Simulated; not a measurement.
**Y2SO2: energy from the work of forces and stress**

```
CELL_PARAMETERS angstrom
3.79129 0.00000 0.00000
-1.89565 3.28336 0.00000
0.00000 0.00000 6.59676
ATOMIC_POSITIONS crystal
Y 0.66667 0.33333 0.71722
Y 0.33333 0.66667 0.28278
S 0.00000 0.00000 0.00000
O 0.33333 0.66667 0.62952
O 0.66667 0.33333 0.37048
```

All numbers below come from DFT PBEsol, scalar-relativistic, plane waves, PAW.

Settings: cutoff 420 eV, Γ-centred mesh 9×9×4 on the computed 5-atom cell, Gaussian smearing of 0.02 eV; no spin polarisation.

At the start the stress (GPa, compression positive, xx yy zz yz xz xy) is -3.10 -3.10 -3.17 0.00 0.00 0.00 and the forces (eV/Å) are Y1 (0.00, 0.00, -0.09); Y2 (0.00, 0.00, 0.09); S3 (0.00, 0.00, 0.00); O4 (0.00, 0.00, -0.01); O5 (0.00, 0.00, 0.01). Each variant moves atoms by u and then strains the cell by ε, so an atom ends at (r + u)(1 + ε); shears are tensor components, each standing twice in ε. The starting volume is 82.12 Å³.

Variant 1: strain (xx yy zz yz xz xy, %) -3.38 -3.38 5.62 0.00 0.00 0.00, moves (Å) Y1 (0.000, 0.000, -0.047); Y2 (0.000, 0.000, 0.047); O4 (0.000, 0.000, -0.005); O5 (0.000, 0.000, 0.005). There the stress is 5.65 5.65 -8.52 0.00 0.00 0.00 GPa and the forces (eV/Å) are Y1 (0.00, 0.00, 1.14); Y2 (0.00, 0.00, -1.14); S3 (0.00, 0.00, 0.00); O4 (0.00, 0.00, -0.41); O5 (0.00, 0.00, 0.41).

Variant 2: strain (xx yy zz yz xz xy, %) -0.59 -0.59 8.41 0.00 0.00 0.00, moves (Å) Y1 (0.000, 0.000, 0.187); Y2 (0.000, 0.000, -0.113); S3 (0.000, 0.000, 0.010); O4 (0.000, 0.000, 0.319); O5 (0.000, 0.000, -0.403). There the stress is -4.44 -4.44 -4.43 0.00 0.00 0.00 GPa and the forces (eV/Å) are Y1 (0.00, 0.00, 0.46); Y2 (0.00, 0.00, -0.70); S3 (0.00, 0.00, -0.12); O4 (0.00, 0.00, -1.51); O5 (0.00, 0.00, 1.86).

Variant 3: strain (xx yy zz yz xz xy, %) -0.67 -0.67 -9.67 0.00 0.00 0.00, moves (Å) Y1 (0.000, 0.000, 0.086); Y2 (0.000, 0.000, -0.086); O4 (0.000, 0.000, -0.041); O5 (0.000, 0.000, 0.041). There the stress is 8.90 8.90 23.29 0.00 0.00 0.00 GPa and the forces (eV/Å) are Y1 (0.00, 0.00, -1.01); Y2 (0.00, 0.00, 1.01); S3 (0.00, 0.00, 0.00); O4 (0.00, 0.00, 1.47); O5 (0.00, 0.00, -1.47).

Variant 4: strain (xx yy zz yz xz xy, %) 1.52 1.52 -1.48 0.00 0.00 0.00, moves (Å) Y1 (0.000, 0.000, 0.148); Y2 (0.000, 0.000, -0.148); O4 (0.000, 0.000, 0.057); O5 (0.000, 0.000, -0.057). There the stress is -8.02 -8.02 -4.28 0.00 0.00 0.00 GPa and the forces (eV/Å) are Y1 (0.00, 0.00, -2.60); Y2 (0.00, 0.00, 2.60); S3 (0.00, 0.00, 0.00); O4 (0.00, 0.00, 0.21); O5 (0.00, 0.00, -0.21).

Q: Estimate each change of free energy from forces and stresses by the trapezoid rule along the path (r + tu)(1 + tε), t from 0 to 1, and compare with the computed change.

A: The derivative of the energy along the path is −F·u(1 + tε) for the atoms and −V σ(1 + tε)⁻¹ : ε for the cell, with F, σ and V taken at t (σ positive in compression; 1 eV/Å³ = 160.2 GPa). Averaging t = 0 and t = 1 gives, in meV per atom:
| variant | work on atoms | work on cell | sum | computed |
| --- | --- | --- | --- | --- |
| 1 | 10.1 | 41.3 | 51.4 | 48.0 |
| 2 | 118.9 | 27.7 | 146.7 | 211.4 |
| 3 | 27.9 | 101.6 | 129.5 | 118.5 |
| 4 | 76.2 | 11.6 | 87.8 | 93.6 |

The rule is exact for a quadratic energy surface and overshoots a term ct³ by c/2, so the difference between the last two columns measures the net anharmonic part along the path (terms of opposite sign can cancel, and the finite basis adds a little): 6 to 31 % here. The largest difference belongs to a path far outside the harmonic range.

Time and hardware: 5 timed runs behind this (PBEsol single point; inputs of 5 atoms) needed 3.9 to 7.6 s of wall time each (median 4.5 s), on one thread (processor not recorded). The program was a development build.
